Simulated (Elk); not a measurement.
Crystal: SnS.

```
Sn S
1.0
     0.00000    3.26514    3.26514
     3.26514    0.00000    3.26514
     3.26514    3.26514    0.00000
Sn S
1 1
Direct
  0.00000 0.00000 0.00000
  0.25000 0.25000 0.25000
```

Measurements of this composition are mostly on another form, of space group No. 62.

Base run:

* Program: Elk 11.2.3 (patched build)
* Functional: TB-mBJ
* Potentials or basis: APW+lo
* rgkmax: 8
* k mesh: 7 × 7 × 7
* Occupations: fermi-dirac, width 0.05 eV
* Spin: no spin polarisation

Its results: band gap on the k mesh 0.95 eV, indirect (least direct gap 1.32 eV).

Question: The run is repeated on the same cell with these changes: functional from TB-mBJ to PBEsol. What comes out?

Answer: Band gap on the k mesh 0.32 eV, indirect (least direct gap 0.74 eV).

Caveats: spin-orbit coupling is left out, which moves the levels of the heavy elements; the mesh misses the band edges, which the band path finds closer together; this is a model potential without an energy functional, so only levels have meaning (some runs).

Wall times with 2 atoms in the input: PBEsol band structure, 23 s; TB-mBJ band structure, 97 s. They ran on 2 threads of Arm Neoverse V2. Launch command: `OMP_NUM_THREADS=2 elk`. The times give a sense of scale, and aren't a controlled comparison. The hosts were shared, so the times are rough.
